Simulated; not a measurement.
**K2Se at several levels of theory**

One geometry, relaxed with PBE, and single points on it; plane waves with PAW potentials, scalar-relativistic unless the row names spin-orbit coupling. No spin polarisation. Meshes are on the primitive cell of 3 atoms. Gaps are the least over mesh and band path; pressure is positive in compression. Smearing is Gaussian, 0.02 eV.

```
K Se
1.0
     0.00000    3.87248    3.87248
     3.87248    0.00000    3.87248
     3.87248    3.87248    0.00000
K Se
2 1
Direct
  0.25000 0.25000 0.25000
  0.75000 0.75000 0.75000
  0.00000 0.00000 0.00000
```

```tsv
level	cutoff (eV)	k mesh	gap (eV)	pressure (GPa)	rough cost with bands (core-min)
PBE	420	6×6×6	2.09	0.0	0.29
```

Problem. What do r2SCAN, PBE with spin-orbit coupling, LDA give on the same cell?

Solution.
| level | cutoff (eV) | k mesh | gap (eV) | pressure (GPa) | rough cost with bands (core-min) |
| --- | --- | --- | --- | --- | --- |
| r2SCAN | 500 | 6×6×6 | 2.49 | -0.4 | 0.5 |
| PBE with spin-orbit coupling | 420 | 6×6×6 | 2.00 | 0.0 | 0.8 |
| LDA | 420 | 6×6×6 | 1.84 | -1.8 | 0.3 |